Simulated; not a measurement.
## KCo2Se2 under changes of volume

One of the cells (20.266 Å³/atom); the others are scaled copies at fixed shape and fractional positions:

```
CELL_PARAMETERS angstrom
-1.94881 1.94881 6.67027
1.94881 -1.94881 6.67027
1.94881 1.94881 -6.67027
ATOMIC_POSITIONS crystal
Se 0.65093 0.65093 0.00000
Se 0.34907 0.34907 0.00000
Co 0.75000 0.25000 0.50000
Co 0.25000 0.75000 0.50000
K 0.00000 0.00000 0.00000
```

The cell comes from a database or a generator and needn't be the stable form of this composition.

| Item | Value |
| --- | --- |
| Program | unnamed code |
| Functional | PBE |
| Potentials or basis | built-in PAW |
| Cutoff | 420 eV (not typed: the program's choice for these potentials) |
| k mesh | 10 × 10 × 10 |
| Occupations | fermi-dirac, width 0.05 eV |
| Spin | collinear spin, ferromagnetic start |
| Starting moments | [0.0, 0.0, 2.0, 2.0, 0.0] μB |

```csv
volume (Å³/atom),energy over the lowest point (meV/atom),pressure (GPa),moment (μB per cell),largest force (eV/Å)
19.050,13.11,4.2,1.80,0.568
19.455,4.69,2.5,1.91,0.330
19.861,0.47,0.9,2.02,0.117
20.266,0.00,-0.5,2.12,0.073
20.671,2.91,-1.7,2.23,0.238
21.077,8.66,-2.7,2.40,0.363
21.482,?,?,?,?
```

Question: What does the run at 21.482 Å³/atom give?

Answer: Energy over the lowest point 16.44 meV/atom; pressure -3.4 GPa; moment 2.66 μB per cell; largest force 0.435 eV/Å.

Worked out: A Birch-Murnaghan fit of order 3 (a polynomial in V^(-2/3)) to the other rows has its minimum at 20.11 Å³/atom with B0 = V·E''(V) = 68 GPa and B' = 5.2 at fixed shape and positions, which overstates the stiffness. It gives 17.02 meV/atom at 21.482 Å³/atom, against the run's 16.44, and -dE/dV = -3.8 GPa, against -3.4. A parabola through the other rows of the moment, of slope 0.379 μB per Å³/atom there, extrapolates to 2.54 μB, against the run's 2.66.

Energies are extrapolated to zero smearing.

Timing: 7 timed runs behind this (PBE single point; inputs of 5 atoms) needed 27 to 43 s of wall time each (median 32 s), on 2 threads of Intel Xeon at 2.6 GHz (Ice Lake). Launch command: `dft run input.yaml --threads 2 --pin off --max-ram 5120MiB --backend cpu --events-out ev --progress --plain --runs-dir out`. The hosts were shared, and the program was a development build.
